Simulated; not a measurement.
# TlI: LDA, GGA and meta-GGA on one cell

Aim: hold the geometry of TlI and change the functional (LDA, PBEsol, r²SCAN), with LAPW and PAW, to see how pressure and electronic structure move. Some runs scale the volume too.

Computed with an electronic-structure code (DFT, scalar-relativistic, functionals as named in each step, unless a step's input says otherwise).

## (1) The structure to begin with

It takes space group Pm-3m (No. 221, cubic). Conventional cell: a = 4.238 Å, b = 4.238 Å, c = 4.238 Å, α = 90.00°, β = 90.00°, γ = 90.00°. Tl (site symmetry m-3m) has 8 I at 3.67 Å as nearest neighbours. Around I (site symmetry m-3m) lie 8 Tl at 3.67 Å.

As a file:

```cif
data_structure
_symmetry_space_group_name_H-M 'Pm-3m'
_symmetry_Int_Tables_number 221
_cell_length_a 4.2382
_cell_length_b 4.2382
_cell_length_c 4.2382
_cell_angle_alpha 90.000
_cell_angle_beta 90.000
_cell_angle_gamma 90.000
_cell_volume 76.13
loop_
_atom_site_label
_atom_site_type_symbol
_atom_site_symmetry_multiplicity
_atom_site_Wyckoff_symbol
_atom_site_fract_x
_atom_site_fract_y
_atom_site_fract_z
_atom_site_occupancy
Tl1 Tl 1 a 0.00000 0.00000 0.00000 1
I1 I 1 b 0.50000 0.50000 0.50000 1
```

The file gives the conventional cell by its symmetry; the runs use the cell typed in the input.

Atoms are numbered in the order of the input: Tl1, I2.

## (2) LDA, LAPW

File input.yaml:

```yaml
crystal:
  lattice:
    - [4.23821433, 0.0, 0.0]
    - [0.0, 4.23821433, 0.0]
    - [0.0, 0.0, 4.23821433]
  atoms:
    - { symbol: Tl, position: [0.0, 0.0, 0.0] }
    - { symbol: I, position: [0.5, 0.5, 0.5] }
kpoints:
  mp_grid: { grid: [6, 6, 6] }
  band_path:
    path:
      - [0.0, 0.0, 0.0]
      - [0.0, 0.5, 0.0]
      - [0.5, 0.5, 0.0]
      - [0.0, 0.0, 0.0]
      - [0.5, 0.5, 0.5]
      - [0.0, 0.5, 0.0]
      - [0.5, 0.5, 0.5]
      - [0.5, 0.5, 0.0]
    npoints: 5
scf:
  occupations: { method: fermi_dirac, width: 0.01 }
hamiltonian:
  xc: lda
  pseudopotentials: { kind: all_electron, lapw: { basis_error: 0.0005 } }
output:
  forces: true
  stress: true
  eigenvalues: true
```

## (3) LDA, PAW

Edit input.yaml of step 2 so:

```diff
@@ -25,3 +25,3 @@
   xc: lda
-  pseudopotentials: { kind: all_electron, lapw: { basis_error: 0.0005 } }
+  pseudopotentials: { kind: paw }
 output:
@@ -30 +30,2 @@
   eigenvalues: true
+  efg: { contact_densities: true }
```

## (4) LDA, LAPW, volume × 1.04

File input.yaml:

```yaml
crystal:
  lattice:
    - [4.2939867038, 0.0, 0.0]
    - [0.0, 4.2939867038, 0.0]
    - [0.0, 0.0, 4.2939867038]
  atoms:
    - { symbol: Tl, position: [0.0, 0.0, 0.0] }
    - { symbol: I, position: [0.5, 0.5, 0.5] }
kpoints:
  mp_grid: { grid: [6, 6, 6] }
scf:
  occupations: { method: fermi_dirac, width: 0.01 }
hamiltonian:
  xc: lda
  pseudopotentials: { kind: all_electron, lapw: { basis_error: 0.0005 } }
output:
  forces: true
  stress: true
  eigenvalues: true
```

## (5) LDA, PAW, volume × 1.04

Edit input.yaml of step 4 so:

```diff
@@ -14,3 +14,3 @@
   xc: lda
-  pseudopotentials: { kind: all_electron, lapw: { basis_error: 0.0005 } }
+  pseudopotentials: { kind: paw }
 output:
@@ -19 +19,2 @@
   eigenvalues: true
+  efg: { contact_densities: true }
```

## (6) PBEsol, LAPW

File input.yaml:

```yaml
crystal:
  lattice:
    - [4.23821433, 0.0, 0.0]
    - [0.0, 4.23821433, 0.0]
    - [0.0, 0.0, 4.23821433]
  atoms:
    - { symbol: Tl, position: [0.0, 0.0, 0.0] }
    - { symbol: I, position: [0.5, 0.5, 0.5] }
kpoints:
  mp_grid: { grid: [6, 6, 6] }
  band_path:
    path:
      - [0.0, 0.0, 0.0]
      - [0.0, 0.5, 0.0]
      - [0.5, 0.5, 0.0]
      - [0.0, 0.0, 0.0]
      - [0.5, 0.5, 0.5]
      - [0.0, 0.5, 0.0]
      - [0.5, 0.5, 0.5]
      - [0.5, 0.5, 0.0]
    npoints: 5
scf:
  occupations: { method: fermi_dirac, width: 0.01 }
hamiltonian:
  xc: pbesol
  pseudopotentials: { kind: all_electron, lapw: { basis_error: 0.0005 } }
output:
  forces: true
  stress: true
  eigenvalues: true
```

## (7) PBEsol, PAW

Edit input.yaml of step 6 so:

```diff
@@ -25,3 +25,3 @@
   xc: pbesol
-  pseudopotentials: { kind: all_electron, lapw: { basis_error: 0.0005 } }
+  pseudopotentials: { kind: paw }
 output:
@@ -30 +30,2 @@
   eigenvalues: true
+  efg: { contact_densities: true }
```

## (8) PBEsol, LAPW, volume × 1.04

File input.yaml:

```yaml
crystal:
  lattice:
    - [4.2939867038, 0.0, 0.0]
    - [0.0, 4.2939867038, 0.0]
    - [0.0, 0.0, 4.2939867038]
  atoms:
    - { symbol: Tl, position: [0.0, 0.0, 0.0] }
    - { symbol: I, position: [0.5, 0.5, 0.5] }
kpoints:
  mp_grid: { grid: [6, 6, 6] }
scf:
  occupations: { method: fermi_dirac, width: 0.01 }
hamiltonian:
  xc: pbesol
  pseudopotentials: { kind: all_electron, lapw: { basis_error: 0.0005 } }
output:
  forces: true
  stress: true
  eigenvalues: true
```

## (9) PBEsol, PAW, volume × 1.04

Edit input.yaml of step 8 so:

```diff
@@ -14,3 +14,3 @@
   xc: pbesol
-  pseudopotentials: { kind: all_electron, lapw: { basis_error: 0.0005 } }
+  pseudopotentials: { kind: paw }
 output:
@@ -19 +19,2 @@
   eigenvalues: true
+  efg: { contact_densities: true }
```

## (10) r²SCAN, LAPW

File input.yaml:

```yaml
crystal:
  lattice:
    - [4.23821433, 0.0, 0.0]
    - [0.0, 4.23821433, 0.0]
    - [0.0, 0.0, 4.23821433]
  atoms:
    - { symbol: Tl, position: [0.0, 0.0, 0.0] }
    - { symbol: I, position: [0.5, 0.5, 0.5] }
kpoints:
  mp_grid: { grid: [6, 6, 6] }
  band_path:
    path:
      - [0.0, 0.0, 0.0]
      - [0.0, 0.5, 0.0]
      - [0.5, 0.5, 0.0]
      - [0.0, 0.0, 0.0]
      - [0.5, 0.5, 0.5]
      - [0.0, 0.5, 0.0]
      - [0.5, 0.5, 0.5]
      - [0.5, 0.5, 0.0]
    npoints: 5
scf:
  occupations: { method: fermi_dirac, width: 0.01 }
hamiltonian:
  xc: r2scan
  pseudopotentials: { kind: all_electron, lapw: { basis_error: 0.0005 } }
output:
  forces: true
  stress: true
  eigenvalues: true
```

## (11) r²SCAN, PAW

Edit input.yaml of step 10 so:

```diff
@@ -25,3 +25,3 @@
   xc: r2scan
-  pseudopotentials: { kind: all_electron, lapw: { basis_error: 0.0005 } }
+  pseudopotentials: { kind: paw }
 output:
@@ -30 +30,2 @@
   eigenvalues: true
+  efg: { contact_densities: true }
```

## (12) r²SCAN, LAPW, volume × 1.04

File input.yaml:

```yaml
crystal:
  lattice:
    - [4.2939867038, 0.0, 0.0]
    - [0.0, 4.2939867038, 0.0]
    - [0.0, 0.0, 4.2939867038]
  atoms:
    - { symbol: Tl, position: [0.0, 0.0, 0.0] }
    - { symbol: I, position: [0.5, 0.5, 0.5] }
kpoints:
  mp_grid: { grid: [6, 6, 6] }
scf:
  occupations: { method: fermi_dirac, width: 0.01 }
hamiltonian:
  xc: r2scan
  pseudopotentials: { kind: all_electron, lapw: { basis_error: 0.0005 } }
output:
  forces: true
  stress: true
  eigenvalues: true
```

## (13) r²SCAN, PAW, volume × 1.04

Edit input.yaml of step 12 so:

```diff
@@ -14,3 +14,3 @@
   xc: r2scan
-  pseudopotentials: { kind: all_electron, lapw: { basis_error: 0.0005 } }
+  pseudopotentials: { kind: paw }
 output:
@@ -19 +19,2 @@
   eigenvalues: true
+  efg: { contact_densities: true }
```

(Steps that only read results are left out.)

Q: Predict the outcome of this session. Wanted: pressure, LDA; pressure, PBEsol; pressure, r²SCAN; pressure, LDA, LAPW, volume × 1.04; pressure, PBEsol, LAPW, volume × 1.04; pressure, r²SCAN, LAPW, volume × 1.04; gap, LDA; gap, PBEsol; gap, r²SCAN.

**Answer**, as computed:

| quantity | value |
| --- | --- |
| pressure, LDA (LAPW) | -2.56 GPa |
| pressure, PBEsol (LAPW) | -1.37 GPa |
| pressure, r²SCAN (LAPW) | 0.10 GPa |
| pressure, LDA, LAPW, volume × 1.04 | -3.04 GPa |
| pressure, PBEsol, LAPW, volume × 1.04 | -1.91 GPa |
| pressure, r²SCAN, LAPW, volume × 1.04 | -0.63 GPa |
| gap, LDA | 1.56 eV |
| gap, PBEsol | 1.62 eV |
| gap, r²SCAN | 2.06 eV |

LAPW pressures run LDA (-2.6 GPa) < PBEsol (-1.4 GPa) < r²SCAN (0.1 GPa); a lower pressure means a smaller equilibrium volume. Gaps: LDA 1.56, PBEsol 1.62, r²SCAN 2.06 eV. These are Kohn-Sham gaps without spin-orbit coupling, though the cell holds Tl, where it can shift gaps by tenths of an eV. A straight line through the two r²SCAN volumes puts zero pressure near 38.28 Å³/atom. Over the pairs set side by side here (LDA, LDA, PBEsol, PBEsol, r²SCAN, r²SCAN), PAW stays within 0.01 GPa of LAPW. Spin-orbit coupling is left out, though the cell holds Tl; in elements this heavy it can shift bands and gaps by tenths of an eV.

Time and hardware: 12 timed runs behind this (inputs of 2 atoms) needed 3.3 to 13 s of wall time each (median 6.4 s), on one thread (processor not recorded). The program was a development build.
